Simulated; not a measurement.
# MgTe (F-43m): gap, valleys and masses

```xyz
2
Lattice="0.0000 3.1852 3.1852 3.1852 0.0000 3.1852 3.1852 3.1852 0.0000" Properties=species:S:1:pos:R:3 pbc="T T T"
Mg    0.0000    0.0000    0.0000
Te    1.5926    1.5926    1.5926
```

Computed, not measured; unless marked otherwise by LDA, all-electron LAPW, scalar-relativistic. k mesh 8×8×8, fixed occupations, basis error target 1 meV/atom. The cell was relaxed by PAW under this functional, which moved its volume by -4 % from the database entry's. The structure is one entry of a database and needn't be the stable phase.

Extrema are searched on a 10×10×10 mesh and refined by Newton steps; masses come from band slopes 0.005 Å⁻¹ away, 1/m* = (1/ħ²) d²E/dk², negative for holes (the finite step makes the lightest masses up to about 3 % heavy). k is in units of the reciprocal vectors.

(1) Where are the band edges, and is the gap direct?

(2) What are the electron masses at the edge?

(3) Several bands lie at or near the hole edge, or its surface isn't an ellipsoid. What are the masses by direction?

(4) Along the Cartesian direction 001 the conduction slope is 0.2364 eV·Å one step out. What is it four steps out, and what does that say?

(5) What electronic dielectric constant and refractive index follow from the same bands (independent particles)?

(6) What gap does PAW give in the same cell?

(7) Cells strained by ±0.5 % (all lengths, zz alone, equal engineering shears γ in yz, zx, xy; ions relaxed) give deformation potentials. How do the edge levels move, in eV per unit strain against the centre of the top valence set?

## Answers

(1) The valence maximum lies at Gamma (0.000, 0.000, 0.000) and the conduction minimum at Gamma (0.000, 0.000, 0.000), so the Kohn-Sham gap of 2.379 eV is direct. A further conduction extremum at X (0.000, -0.500, -0.500) lies 0.281 eV from the edge (3 equivalent points). A further conduction extremum at L (0.000, 0.000, -0.500) lies 0.791 eV from the edge (4 equivalent points).

(2) The principal masses are 0.161, 0.161, 0.161 mₑ. One valley has a density-of-states mass (m₁m₂m₃)^(1/3) = 0.161; the direction-averaged conductivity mass 3/Σ(1/mᵢ) is 0.161 mₑ.

(3) 

```
direction  branch from the edge  its level at the point (eV from the edge)   m*/mₑ
      100                     1                                      0.000  -0.852
      100                     2                                      0.000  -0.852
      100                     3                                      0.000  -0.188
      110                     1                                      0.000   -8.49
      110                     2                                      0.000  -0.852
      110                     3                                      0.000  -0.157
      111                     1                                      0.000   -2.13
      111                     2                                      0.000   -2.13
      111                     3                                      0.000  -0.148
     11-2                     1                                      0.000   -2.33
     11-2                     2                                      0.000   -1.22
     11-2                     3                                      0.000  -0.156
```

(4) 0.9387 eV·Å, 3.972 times the first; a parabola would give 4, so the band is nearly parabolic here.

(5) ε∞ = (6.33, 6.33, 6.33), so n ≈ √ε∞ = 2.52 (mean over directions) well under the gap and the normal reflectivity is ((n − 1)/(n + 1))² = 0.186. With the conductivity mass, a hydrogenic donor screened by ε∞ alone would bind by 13.6 eV × m*/ε∞² = 55 meV; static screening by the ions makes it shallower. Local fields, left out here, lower ε∞ by several per cent.

(6) 2.378 eV, -1 meV from the LAPW value.

(7) 

```json
{"point": "Gamma", "k": "0.00 0.00 0.00", "side": "valence", "bands": "3", "level (eV)": "0.000", "d/dlnV": "0.00", "d/dε_zz": "0.00", "d/dγ": "0.00*", "split/ε_zz": "2.80", "split/γ": "9.56"}
{"point": "Gamma", "k": "0.00 0.00 0.00", "side": "conduction", "bands": "1", "level (eV)": "2.379", "d/dlnV": "-4.54", "d/dε_zz": "-4.54", "d/dγ": "0.00*", "split/ε_zz": "–", "split/γ": "–"}
{"point": "X", "k": "0.00 -0.50 -0.50", "side": "valence", "bands": "2", "level (eV)": "-1.254", "d/dlnV": "1.66", "d/dε_zz": "0.08", "d/dγ": "0.00*", "split/ε_zz": "0.71", "split/γ": "8.65"}
{"point": "X", "k": "0.00 -0.50 -0.50", "side": "conduction", "bands": "1", "level (eV)": "2.660", "d/dlnV": "1.46", "d/dε_zz": "0.57", "d/dγ": "0.00*", "split/ε_zz": "–", "split/γ": "–"}
{"point": "X", "k": "-0.50 -0.50 0.00", "side": "valence", "bands": "2", "level (eV)": "-1.254", "d/dlnV": "1.66", "d/dε_zz": "4.82", "d/dγ": "0.00*", "split/ε_zz": "0.00", "split/γ": "8.65"}
{"point": "X", "k": "-0.50 -0.50 0.00", "side": "conduction", "bands": "1", "level (eV)": "2.660", "d/dlnV": "1.46", "d/dε_zz": "3.24", "d/dγ": "0.00*", "split/ε_zz": "–", "split/γ": "–"}
{"point": "L", "k": "0.00 -0.50 0.00", "side": "valence", "bands": "2", "level (eV)": "-0.441", "d/dlnV": "0.53", "d/dε_zz": "0.53", "d/dγ": "-1.73", "split/ε_zz": "5.31", "split/γ": "5.22"}
{"point": "L", "k": "0.00 -0.50 0.00", "side": "conduction", "bands": "1", "level (eV)": "3.170", "d/dlnV": "-2.50", "d/dε_zz": "-2.50", "d/dγ": "-2.62", "split/ε_zz": "–", "split/γ": "–"}
{"point": "L", "k": "-0.50 -0.50 -0.50", "side": "valence", "bands": "2", "level (eV)": "-0.441", "d/dlnV": "0.53", "d/dε_zz": "0.53", "d/dγ": "5.20", "split/ε_zz": "5.31", "split/γ": "0.00"}
{"point": "L", "k": "-0.50 -0.50 -0.50", "side": "conduction", "bands": "1", "level (eV)": "3.170", "d/dlnV": "-2.50", "d/dε_zz": "-2.50", "d/dγ": "7.86", "split/ε_zz": "–", "split/γ": "–"}
```

For the triplet at Γ the single level moves against the pair by 3bε_zz and by 3√3 d (γ/2), so b = -0.93 eV and d = -3.68 eV.

Sets with another level within 0.15 eV are left out, since it mixes in under strain; the reference set stays in any case. Entries marked * vanish by symmetry to first order; what they show is the residue of the finite step. These cells use a basis error target of 0.5 meV/atom.

Known limits: no spin-orbit coupling on heavy atoms; semilocal gaps are low, and what follows the gap (onsets, screening, light masses) shifts with it; without spin-orbit coupling, bands that meet at the valence top are not the light and heavy holes of experiment; the frozen-core PAW files of the compared runs were fitted under PBE, their cores solved anew for this functional.

Run times: 12 timed runs behind this (inputs of 2 atoms) took 8.8 to 69 s of wall time each (median 26 s), on one thread of Arm Neoverse V1. Among them: LDA band structure, 53 s. Launch command: `dft run input.yaml --threads 1 --pin off --max-ram 3072MiB --backend cpu --events-out ev --progress --plain --runs-dir out`. The hosts were shared with other jobs. The program was a development build.
